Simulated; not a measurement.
# WO2

```yaml
crystal:
  lattice:
    - [4.86000, 0.00000, 0.00000]
    - [0.00000, 4.86000, 0.00000]
    - [0.00000, 0.00000, 2.77000]
  atoms:
    - { symbol: W, position: [0.00000, 0.00000, 0.00000] }
    - { symbol: W, position: [0.50000, 0.50000, 0.50000] }
    - { symbol: O, position: [0.30000, 0.30000, 0.00000] }
    - { symbol: O, position: [0.20000, 0.80000, 0.50000] }
    - { symbol: O, position: [0.70000, 0.70000, 0.00000] }
    - { symbol: O, position: [0.80000, 0.20000, 0.50000] }
```

Atoms are numbered in the order listed.

The geometry is COD entry 5910153, unchecked; take it as a test cell. It is an old determination, and later ones may differ.

No spin–orbit coupling, which matters for the heavy atoms here.

All numbers are computed: DFT, PBE, all-electron LAPW, scalar-relativistic; DFT, PBE, PAW with the program's default frozen-core files, scalar-relativistic.

For LAPW: a Γ-centred 6×6×11 k mesh, Fermi–Dirac smearing of 0.08 eV, basis error target 1 meV/atom, no spin polarisation. PAW takes a cutoff of 420 eV at this cell. The runs share mesh, smearing and spin set-up. Values come from LAPW unless marked.

```
Löwdin charges (with 0.21 e of the cell spilling out of the atomic basis, so their sizes and signs hang on that basis) : W1 1.34, O3 -0.62 e
Pressure at this cell                                                                                                  : 20.8 GPa
Largest force                                                                                                          : 3.622 eV/Å on O3
Bader charges (from the PAW run)                                                                                       : W1 +2.35, O3 -1.17 e
Stress xx, yy, zz (compression positive)                                                                               : 18.03, 18.03, 26.28 GPa
Volume per atom                                                                                                        : 10.90 Å³
```

Q: Density of states at the Fermi level (0.2 eV bin): what does the calculation give?

A: 2.05 states/eV per cell.

Q: Give the computed value. Band gap.

A: none: bands cross the Fermi level, a metal.

Cost: of two timed runs behind this (inputs of 6 atoms), the shorter took 38 s of wall time and the longer 2.2 min, on 2 threads (processor not recorded). The program was a development build.
